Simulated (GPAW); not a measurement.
## CuF2 in GPAW: convergence with plane-wave cutoff (eV)

The system is CuF2.

```
Cu F
1.0
     3.74701    0.00000    0.00000
     0.00000    3.74701    0.00000
     0.00000    0.00000    3.60731
Cu F
1 2
Direct
  0.00000 0.00000 0.00000
  0.00000 0.50000 0.00000
  0.50000 0.00000 0.00000
```

The cell comes from a database or a generator and needn't be the stable form of this composition.

```yaml
Program: GPAW 26.7.0
Task: convergence study
Functional: r2SCAN
Potentials_or_basis: GPAW PAW data sets (gpaw-data 1.2.1)
Cutoff: 300 eV
Basis: pw
k_mesh: 6 × 6 × 6
Occupations: fermi-dirac, width 0.05 eV
Spin: no spin polarisation
```

These are the settings of the first run; the series varies plane-wave cutoff (eV), with any setting tied to it.

Hardware: 1 thread of Arm Neoverse V1, on a shared host.

```csv
plane-wave cutoff (eV),"energy less the tightest run, at zero smearing (meV/atom)",pressure (GPa),SCF cycles,CPU time (s),peak memory (GiB)
300,5062.54,-165.63,12,33,0.23
350,2132.50,-86.69,12,50,0.23
400,847.85,-41.50,13,73,0.24
500,173.35,-6.92,12,57,0.25
600,118.39,-1.78,12,120,0.27
700,104.10,-2.87,12,130,0.28
800,71.14,-3.44,12,130,0.3
1000,18.59,-2.73,12,220,0.34
1200,0.00,-2.03,12,270,0.38
```

Not settled before the last step: the energy (to 1 meV/atom), the pressure (to 0.1 GPa). The tightest run that finished is the yardstick and may itself not be fully converged.

Caveat, for the tightest run too: with these Cu and Au data sets, volumes or pressures lay over 1.5 % or 2 GPa off other programs in two to four cells of ten; the PAW data sets were made with another functional, which shifts forces and pressure a little; an odd number of electrons without spin polarisation forces a metal; a magnetic or distorted state may lie lower; the run has no spin polarisation.
